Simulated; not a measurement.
# GdZn: energy and pressure over a range of volumes

The task here is to estimate one member of a computed series from the others.

Method: DFT r²SCAN, scalar-relativistic.

## The starting structure

It takes space group Pm-3m (No. 221, cubic). Conventional cell: a = 3.584 Å, b = 3.584 Å, c = 3.584 Å, α = 90.00°, β = 90.00°, γ = 90.00°. Around Gd (site symmetry m-3m) lie 8 Zn at 3.10 Å. Around Zn (site symmetry m-3m) lie 8 Gd at 3.10 Å.

Coordinates:

```cif
data_structure
_symmetry_space_group_name_H-M 'P 1'
_symmetry_Int_Tables_number 1
_cell_length_a 3.5839
_cell_length_b 3.5839
_cell_length_c 3.5839
_cell_angle_alpha 90.000
_cell_angle_beta 90.000
_cell_angle_gamma 90.000
_cell_volume 46.03
loop_
_atom_site_label
_atom_site_type_symbol
_atom_site_fract_x
_atom_site_fract_y
_atom_site_fract_z
_atom_site_occupancy
Gd1 Gd 0.00000 0.00000 0.00000 1
Zn1 Zn 0.50000 0.50000 0.50000 1
```

Structure from a Materials Project entry, not relaxed further.

Atoms are numbered in the order of the input: Gd1, Zn2.

Set-up of the first run:

Input file input.yaml:

```yaml
crystal:
  lattice:
    - [3.5113124298, 0.0, 0.0]
    - [0.0, 3.5113124298, 0.0]
    - [0.0, 0.0, 3.5113124298]
  atoms:
    - { symbol: Gd, position: [0.0, 0.0, 0.0], spin: 7.0 }
    - { symbol: Zn, position: [0.5, 0.5, 0.5] }
magnetization:
  spin_polarized: true
kpoints:
  mp_grid: { grid: [11, 11, 11] }
scf:
  occupations: { method: fermi_dirac, width: 0.03 }
hamiltonian:
  xc: r2scan
  pseudopotentials: { kind: all_electron, lapw: { basis_error: 0.001 } }
output:
  forces: true
  stress: true
  eigenvalues: true
```

Steps of the session up to this table: Volume × 0.9405, LAPW; Volume × 0.9405, PAW; Volume × 0.9405, crystal datasets; Volume × 0.98, LAPW; Volume × 0.98, PAW; Volume × 1.02, LAPW; Volume × 1.02, PAW; Volume × 1.06, LAPW; Volume × 1.06, PAW; Volume × 1.06, crystal datasets.

One table of the session follows, with a row left open; its other results are not shown here.

It belongs to the step «The equation of state». 

```
          method  volume (Å³/atom)  moment Gd1 (μB)  moment Zn2 (μB)
            LAPW            21.646             7.40             0.05
            LAPW            22.555             7.42             0.05
            LAPW            23.015             7.43             0.05
            LAPW            23.476                ?                ?
            LAPW            24.396             7.45             0.06
             PAW            21.646             7.27             0.03
             PAW            22.555             7.29             0.04
             PAW            23.015             7.30             0.04
             PAW            23.476             7.30             0.04
             PAW            24.396             7.32             0.04
crystal datasets            21.646             7.27             0.03
crystal datasets            23.015             7.29             0.04
crystal datasets            24.396             7.31             0.04
```

Estimate the missing values for LAPW, 23.476.

The run gave: moment Gd1 (μB): 7.43; moment Zn2 (μB): 0.06.

Limits of these values: No U acts on the open f shell, so these are results of the method and may differ from the real material's. Other magnetic orders may lie lower; this is the state that the run reached. Warnings in the runs' records: stability check not made, gradients without spin orbit, crystal datasets made.

Time and hardware: 13 timed runs behind this (inputs of 2 atoms) took 35 to 90 s of wall time each (median 71 s), on one thread (processor not recorded). The program was a development build.
